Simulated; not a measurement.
The system is LaTe.

```xyz
2
Lattice="0.0000 3.2180 3.2180 3.2180 0.0000 3.2180 3.2180 3.2180 0.0000" Properties=species:S:1:pos:R:3 pbc="T T T"
La    0.0000    0.0000    0.0000
Te    3.2180    3.2180    3.2180
```

Base run:

- Program: an electronic-structure code
- Functional: LDA
- Potentials or basis: all-electron LAPW, scalar-relativistic
- Cutoff: 163 eV (chosen from the basis error)
- Basis error allowed: 0.001 eV/atom
- k mesh: 7 × 7 × 7
- Occupations: fermi-dirac, width 0.05 eV
- Spin: no spin polarisation

Its results: pressure -2.5 GPa.

The run is repeated on the same cell with these changes: functional from LDA to PBEsol. What comes out?

Pressure -1.2 GPa.

PBEsol binds less tightly than LDA, so the same cell stands under more pressure.

Wall times with 2 atoms in the input: LDA band structure, 5.2 s; PBEsol band structure, 5.9 s. They ran on 2 threads of Arm Neoverse V2. This isn't a like-for-like benchmark. The hosts were shared with other jobs. The program was a development build.
